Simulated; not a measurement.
Compressing NiTe$_{2}$: a fit and a missing row

NiTe$_{2}$, P-3m1, a = 3.841 Å, c = 5.117 Å. The structure is a COD entry; whether it is the stable form wasn't checked. The program: PBE+D3(BJ), PAW, 420 eV, Γ-centred 12×12×8 mesh on 3 atoms, Gaussian smearing 0.10 eV; no spin polarisation. Shape and atoms are relaxed at each volume; pressure is positive in compression.

```tsv
V (Å³/atom)	P (GPa)
19.175	12.91
19.829	?
20.483	5.14
21.137	2.30
21.790	0.01
22.444	-1.70
23.098	-2.98
23.969	-4.15
```

Problem. Take V0 = 21.790 Å³/atom, count pressures from its P0 = 0.01 GPa, fit the third-order Birch–Murnaghan form to the other rows, and predict the missing pressure.

Solution. With the Eulerian strain f = ½[(V0/V)^(2/3) − 1] and y = (P − P0)/[3f(1 + 2f)^(5/2)], the form is the line y = B0 + 1.5 B0 (B0′ − 4) f. Rows (f, y): 0.04448, 78.1; 0.02105, 73.3; 0.01025, 70.8; -0.00976, 61.4; -0.01906, 57.6; -0.03078, 52.8. Means f = 0.002697, y = 65.667; Σ(Δf)² = 0.003889, ΣΔfΔy = 1.358; the slope is their ratio. y = 64.73 + 349.1 f GPa, so B0 = 64.7 GPa and B0′ = 4 + 2 × (349.1)/(3 × 64.73) = 7.60. At V = 19.829, f = 0.03244, y = 76.05 and P = 8.67 GPa. The run gave 8.64 GPa, so the fit is 0.03 GPa too high, within the rms miss on the fitted rows (0.16 GPa).

Spin polarisation was left out, and a magnetic state may lie lower.

Wall time of the runs with 3 atoms in the input, where recorded: PBE+D3(BJ) fixed-volume relaxation (7 runs), 54 to 81 s each; PBE+D3(BJ) cell relaxation, 1.8 min. They ran on one thread of Arm Neoverse V1. Each time covers all that its run computed. The hosts were shared, so the times are rough. The program was a development build.
